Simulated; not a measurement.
AgCl (Chlorargyrite): the effect of functional

Crystal: AgCl (Chlorargyrite).

```
Ag Cl
1.0
     0.00000    2.78864    2.78864
     2.78864    0.00000    2.78864
     2.78864    2.78864    0.00000
Ag Cl
1 1
Direct
  0.00000 0.00000 0.00000
  0.50000 0.50000 0.50000
```

The cell isn't the ideal one: volume scaled by 1.06.

Alike in all runs:

| Item | Value |
| --- | --- |
| Program | unnamed code |
| Task | single point |
| Potentials or basis | all-electron LAPW, scalar-relativistic |
| Cutoff | 209 eV (chosen from the basis error) |
| Basis error allowed | 0.001 eV/atom |
| k mesh | 8 × 8 × 8 |
| Occupations | fermi-dirac, width 0.05 eV |
| Spin | no spin polarisation |

| functional | gap on the mesh (eV) | pressure (GPa) |
| --- | --- | --- |
| LDA | 0.62 | -6.2 |
| PBEsol | 0.74 | -3.3 |
| r2SCAN | ? | ? |

Q: What does the run with functional r2SCAN give?

A: gap on the mesh 1.48 eV; pressure -0.8 GPa.

A k mesh can miss the band edges.

Wall-clock times with 2 atoms in the input: LDA single point, 9.3 s; PBEsol single point, 12 s; r2SCAN single point, 15 s. They ran on one thread of AMD EPYC 7R43 (Zen 3). The times give a sense of scale, and aren't a controlled comparison. The hosts were shared, so the times are rough. The program was a development build.
